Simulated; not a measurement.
# GdSe: a single-point run

Aim: a sound single-point run of GdSe. The structure is shown as the input types it.

Program: an electronic-structure code. Level of theory: DFT, PBE, all-electron LAPW, scalar-relativistic. These are calculated values, not measurements.

**1. The system as given**

It takes space group Fm-3m (No. 225, cubic). The conventional cell has a = 5.771 Å, b = 5.771 Å, c = 5.771 Å, α = 90.00°, β = 90.00°, γ = 90.00°. Around Gd (site symmetry m-3m) lie 6 Se at 2.89 Å. Se (site symmetry m-3m) is surrounded by 6 Gd at 2.89 Å.

Coordinates:

```
CELL_PARAMETERS angstrom
0.00000 2.88550 2.88550
2.88550 0.00000 2.88550
2.88550 2.88550 0.00000
ATOMIC_POSITIONS crystal
Gd 0.00000 0.00000 0.00000
Se 0.50000 0.50000 0.50000
```

**2. The calculation**

The input, input.yaml:

```yaml
crystal:
  lattice:
    - [0.0, 2.8855, 2.8855]
    - [2.8855, 0.0, 2.8855]
    - [2.8855, 2.8855, 0.0]
  atoms:
    - { symbol: Gd, position: [0.0, 0.0, 0.0], spin: 7.0 }
    - { symbol: Se, position: [0.5, 0.5, 0.5] }
magnetization:
  spin_polarized: true
kpoints:
  mp_grid: { grid: [1, 1, 1] }
  band_path:
    path:
      - [0.0, 0.0, 0.0]
      - [0.5, 0.0, 0.5]
      - [0.625, 0.25, 0.625]
      - [0.375, 0.375, 0.75]
      - [0.0, 0.0, 0.0]
      - [0.5, 0.5, 0.5]
      - [0.5, 0.25, 0.75]
      - [0.5, 0.0, 0.5]
    npoints: 14
scf:
  occupations: { method: fermi_dirac, width: 0.05 }
  max_iter: 60
hamiltonian:
  xc: pbe
  pseudopotentials: { kind: all_electron, lapw: { basis_error: 0.00025 } }
output:
  forces: true
  stress: true
  eigenvalues: true
  populations: true
```

Launch:

```console
dft run input.yaml --threads 1 --pin off --max-ram 3072MiB --backend cpu --events-out ev --progress --plain --runs-dir out
```

Q: Will this input give a usable result? If not, why, and what should change?

The run converged and reported no error, with warnings (stability check not made). It gives a pressure of 43 GPa, which is large; a structure far from rest gives such values too, whatever the setting.

The suspect setting: kpoints.mp_grid.grid is [1, 1, 1]. One k-point can't sample the Brillouin zone of so small a cell.

The test: set kpoints.mp_grid.grid to [12, 12, 12].

Cost: of two timed runs behind this (inputs of 2 atoms), the shorter took 52 s of wall time and the longer 2.3 min, on one thread of Arm Neoverse V1. The hosts were shared, and the program was a development build.
